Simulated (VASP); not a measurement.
Write the native input for VASP 6.6.1 that does the following.

- Task: single point
- Functional: PBEsol
- Potentials or basis: VASP PAW PBE potentials, release 64 (Sr_sv, Cl, F)
- Cutoff: 520 eV
- k mesh: 6 × 6 × 4
- Occupations: gaussian, width 0.02 eV
- Spin: no spin polarisation
- Dipole correction: no
- Further INCAR settings: ALGO = Fast; EDIFF = 1e-06; NBANDS = 33

The structure of SrClF lies in POSCAR:

```
SrClF
1.0
    4.0851960824      0.0000000000      0.0000000000
    0.0000000000      4.0851960824      0.0000000000
    0.0000000000      0.0000000000      6.9132690823
Sr Cl F
2 2 2
Direct
    0.0000000000      0.5000000000      0.7986839807
    0.5000000000      0.0000000000      0.2013160193
    0.5000000000      0.0000000000      0.6436237009
    0.0000000000      0.5000000000      0.3563762991
    0.5000000000      0.5000000000      0.0000000000
    0.0000000000      0.0000000000      0.0000000000
```

The cell comes from a database or a generator and needn't be the stable form of this composition.

One way to write it, as run:

INCAR

```
  PREC = Accurate
  ENCUT = 520
  EDIFF = 1E-6
  ISMEAR = 0
  SIGMA = 0.02
  LREAL = False
  LASPH = True
  NELM = 80
  ALGO = Fast
  ISIF = 2
  LWAVE = False
  LCHARG = False
  GGA = PS
  NBANDS = 33
```

KPOINTS

```
Automatic mesh
0
Gamma
  6 6 4
```

Potentials or basis: VASP PAW PBE potentials, release 64 (Sr_sv, Cl, F).

Launch:

```console
$ cat potpaw_PBE.64/Sr_sv/POTCAR potpaw_PBE.64/Cl/POTCAR potpaw_PBE.64/F/POTCAR > POTCAR
$ mpirun -np 1 vasp_std > vasp.out
```

It gave:

- Pressure: 0.3 GPa
- Largest force: 0.049 eV/Å
- Band gap on the k mesh: 5.73 eV, direct

Caveat: the PAW data sets were made with another functional, which shifts forces and pressure a little.

It took 76 s on 1 thread of Intel(R) Xeon(R) 6975P-C (Granite Rapids), with other jobs on the host, peak memory 0.27 GiB.
